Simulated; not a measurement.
A run of the program is set up as follows.

Contents of input.yaml:

```yaml
crystal:
  lattice:
    - [3.9012, 0.0, 0.0]
    - [0.0, 3.9012, 0.0]
    - [0.0, 0.0, 3.9012]
  atoms:
    - { symbol: Ta, position: [0.0, 0.0, 0.0] }
    - { symbol: F, position: [0.0, 0.0, 0.5] }
    - { symbol: F, position: [0.0, 0.5, 0.0] }
    - { symbol: F, position: [0.5, 0.0, 0.0] }
hamiltonian:
  xc: pbe
  pseudopotentials: { kind: paw }
  dispersion: d3bj
kpoints:
  mp_grid: { grid: [7, 7, 7] }
scf:
  occupations: { method: fermi_dirac, width: 0.05 }
output:
  forces: true
  stress: true
  eigenvalues: true
relax:
  f_tol: 0.01
  max_steps: 40
  cell: { stress_tol: 0.05 }
```

Potentials or basis: built-in PAW.

Launch:

```bash
$ dft run input.yaml --threads 2 --pin off --max-ram 5632MiB --backend cpu --events-out ev --progress --plain --runs-dir out
```

(1) Estimate the band gap on the k mesh.

(2) Estimate the space group after relaxing (to 0.05 Å).

Answers

(1) none (metal or under the smearing width).

(2) Pm-3m (No. 221).

A run of the PBE+D3(BJ) cell relaxation behind this (4 atoms in its input) took 9.7 s of wall time on 2 threads of Arm Neoverse V1, with a peak memory of 0.33 GiB. The host was shared with other jobs. The program was a development build.
